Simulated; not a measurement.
Theory: DFT PBE, scalar-relativistic, plane waves, PAW. Cutoff 420 eV, Γ-centred meshes of about 0.25 Å⁻¹ or finer for metals and 0.3 Å⁻¹ for insulators (2π included), Gaussian smearing. No spin polarisation.

Relaxed structures of SnS, with energies over the first row. Coordination counts S atoms around Sn (those within 1.25 times the shortest such distance or 1.15 times the sum of covalent radii; a plus sign parts nearer from farther groups; the shortest distance is added where it is long for a bond).

```csv
#,form,sites,V (Å³/atom),coordination,ΔE (meV/atom)
1,"nickel arsenide type, P6_3/mmc",Sn 2a; S 2d,25.5,Sn 6 from 2.9 Å,0
2,R3m,Sn 3a; S 3a,28.1,Sn 1+3,14
3,"anti-nickel arsenide type, P6_3/mmc",Sn 2c; S 2a,25.0,Sn 6 from 2.9 Å,20
```

A further structure, relaxed alike:

```
Sn S
1.0
     0.00000    2.92508    2.92508
     2.92508    0.00000    2.92508
     2.92508    2.92508    0.00000
Sn S
1 1
Direct
  0.50000 0.50000 0.50000
  0.00000 0.00000 0.00000
```

Task: Where does it fall in the ranking, and at what energy?

Result: It is the lowest, 73 meV/atom below row 1, with space group Fm-3m (No. 225) and 25.0 Å³/atom; it is of the rock salt type. Counting S atoms around Sn, this cell and row 1 both have Sn 6 from 2.9 Å. Around Sn lie 6 S at 2.93 Å; around S lie 6 Sn at 2.93 Å.

The k mesh leaves some 4 meV/atom of noise in the energy of each metallic cell. The further cell has imaginary phonons (to 73i cm⁻¹), so it is a saddle point at this level. A kick in its own cell came back all the same. With atoms moved at random, row 2 (by 42 meV/atom) fell into a lower structure. Row 1 and row 3 had no clear such test and can be saddle points. The further cell has the structure into which a cell as deposited in COD relaxes. Some candidate types were left out of the draw beforehand, so a known form may be missing.

Wall times, where recorded: PBE cell relaxation (8 runs, 2 to 4 atoms), 6.2 to 48 s each on one thread; PBE phonon run, 6.6 min on 3 threads. They ran on Arm Neoverse V1. Launch command of the longest: `dft run input.yaml --threads 3 --pin off --max-ram 7680MiB --backend cpu --events-out ev --progress --plain --runs-dir out`. Each time covers all that its run computed. The hosts were shared with other jobs. The program was a development build.
